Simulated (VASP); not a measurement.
Write the native input for VASP 6.6.1 that does the following.

```yaml
Task: single point
Functional: LDA
Potentials_or_basis: VASP PAW LDA potentials, release 64 (B, P)
Cutoff: 520 eV
k_mesh: 12 × 12 × 6
Occupations: gaussian, width 0.05 eV
Spin: no spin polarisation
Dipole_correction: no
Further_INCAR_settings: ALGO = Normal; EDIFF = 1e-07; NBANDS = 16
```

The structure of BP lies in POSCAR:

```
BP
1.0
    3.1086077452      0.0000000000      0.0000000000
   -1.5543038726      2.6921332778      0.0000000000
    0.0000000000      0.0000000000      5.0255698535
B P
2 2
Direct
    0.6666666667      0.3333333333      0.5004073400
    0.3333333333      0.6666666667      0.0004073400
    0.6666666667      0.3333333333      0.8745926600
    0.3333333333      0.6666666667      0.3745926600
```

Measurements of this composition are mostly on another form, of space group No. 216.

The cell isn't the ideal one: strain -0.025 along x and y, -0.050 along z, atoms carried along.

These files were run (other wordings do the same):

INCAR

```
SYSTEM = BP
PREC = Accurate
ENCUT = 520
EDIFF = 1E-7
ISMEAR = 0
SIGMA = 0.05
LREAL = .False.
LASPH = .True.
NELM = 100
ALGO = Normal
ISIF = 2
LWAVE = .False.
LCHARG = .True.
LELF = .True.
LVHAR = .True.
NBANDS = 16
```

KPOINTS

```
Automatic mesh
0
Gamma
  12 12 6
  0 0 0
```

Potentials or basis: VASP PAW LDA potentials, release 64 (B, P).

Launch:

```bash
$ cat potpaw_LDA.64/B/POTCAR potpaw_LDA.64/P/POTCAR > POTCAR
$ mpirun -np 1 vasp_std > vasp.out
```

It gave:

| Quantity | Value |
| --- | --- |
| Pressure | 15.0 GPa |
| Largest force | 0.293 eV/Å |
| Band gap on the k mesh | 0.48 eV, indirect (least direct gap 2.55 eV) |

Caveat: so large a pressure means that the cell lies far from this level's equilibrium, or that cutoff or potentials fall short.

It took 17 s on 1 thread of Intel(R) Xeon(R) 6975P-C (Granite Rapids) (shared host), peak memory 0.16 GiB.
